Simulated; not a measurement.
Write the native input for the program that does the following.

```
Task                : single point
Functional          : PBEsol
Potentials or basis : built-in PAW
Cutoff              : 420 eV (not typed: the program's choice for these potentials)
k mesh              : 5 × 8 × 5
Occupations         : fermi-dirac, width 0.05 eV
Spin                : no spin polarisation
```

GePd:

```
CELL_PARAMETERS angstrom
5.78200 0.00000 0.00000
0.00000 3.48100 0.00000
0.00000 0.00000 6.25900
ATOMIC_POSITIONS crystal
Pd 0.49497 0.75189 0.33975
Pd 0.49625 0.24828 0.67116
Pd 0.00809 0.24419 0.83359
Pd 0.99487 0.74031 0.17310
Ge 0.31533 0.74163 0.92312
Ge 0.68360 0.25792 0.07454
Ge 0.18668 0.24758 0.42555
Ge 0.80942 0.73833 0.57257
```

The cell isn't the ideal one: atoms moved at random, drawn with an rms of 0.05 Å.

The input as run:

input.yaml

```yaml
crystal:
  lattice:
    - [5.782, 0.0, 0.0]
    - [0.0, 3.481, 0.0]
    - [0.0, 0.0, 6.259]
  atoms:
    - { symbol: Pd, position: [0.494968, 0.751888, 0.339755] }
    - { symbol: Pd, position: [0.496248, 0.248276, 0.671162] }
    - { symbol: Pd, position: [0.008086, 0.244186, 0.833591] }
    - { symbol: Pd, position: [0.99487, 0.74031, 0.173098] }
    - { symbol: Ge, position: [0.315328, 0.741633, 0.923121] }
    - { symbol: Ge, position: [0.683604, 0.257917, 0.07454] }
    - { symbol: Ge, position: [0.18668, 0.247583, 0.425551] }
    - { symbol: Ge, position: [0.809421, 0.738328, 0.572567] }
hamiltonian:
  xc: pbesol
  pseudopotentials: { kind: paw }
kpoints:
  mp_grid: { grid: [5, 8, 5] }
scf:
  occupations: { method: fermi_dirac, width: 0.05 }
output:
  forces: true
  stress: true
  eigenvalues: true
```

Potentials or basis: built-in PAW.

Launch:

```sh
$ dft run input.yaml --threads 4 --pin off --max-ram 11264MiB --backend cpu --events-out ev --progress --plain --runs-dir out
```

It gave:

* Pressure: 3.1 GPa
* Largest force: 2.505 eV/Å
* Band gap on the k mesh: none (metal or under the smearing width)

Caveat: the PAW data sets come from PBE, with cores solved anew for the run's functional, which leaves a small shift of forces and pressure.

Wall time 9.8 s on 4 threads of Intel(R) Xeon(R) 6975P-C (Granite Rapids) (shared host), peak memory 1 GiB.
